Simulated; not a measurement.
All numbers below come from an electronic-structure code, DFT PBE, scalar-relativistic, plane waves, PAW. Settings: cutoff 420 eV, Γ-centred meshes no coarser than 0.19 Å⁻¹ for metals and 0.3 Å⁻¹ for insulators (2π included), Gaussian smearing.

Temperature and zero-point effects are left out. Only the structures computed here compete, so a lower one can exist. For metals, differences of a few meV/atom aren't resolved. Spin–orbit coupling is left out. No run is spin-polarised.

(1) Which of these relaxed structures of SrCd₂Sb₂ is the lowest in energy?
A.

```
Sr Cd Sb
1.0
    -2.25468    2.25468    7.41843
     2.25468   -2.25468    7.41843
     2.25468    2.25468   -7.41843
Sr Cd Sb
1 2 2
Cartesian
  0.0000 0.0000 0.0000
  2.2547 0.0000 3.7092
  0.0000 2.2547 3.7092
  0.0000 0.0000 9.1698
  0.0000 0.0000 5.6671
```

B.

```
Sr Cd Sb
1.0
     4.79000    0.00000    0.00000
    -2.39500    4.14826    0.00000
     0.00000    0.00000    7.89932
Sr Cd Sb
1 2 2
Direct
  0.00000 0.00000 0.00000
  0.33333 0.66667 0.63226
  0.66667 0.33333 0.36774
  0.33333 0.66667 0.25004
  0.66667 0.33333 0.74996
```

Results:

(1) B. The P-3m1 (No. 164) one; the other lies 103 meV/atom higher.

Time and hardware: 6 of the runs behind this (PBE cell relaxation) took 12 s to 5.7 min of wall time each (median 2.4 min), on 1 to 2 threads of various Arm Neoverse and Intel Xeon processors (where recorded). Some hosts were shared, so the times are rough. The program was a development build.
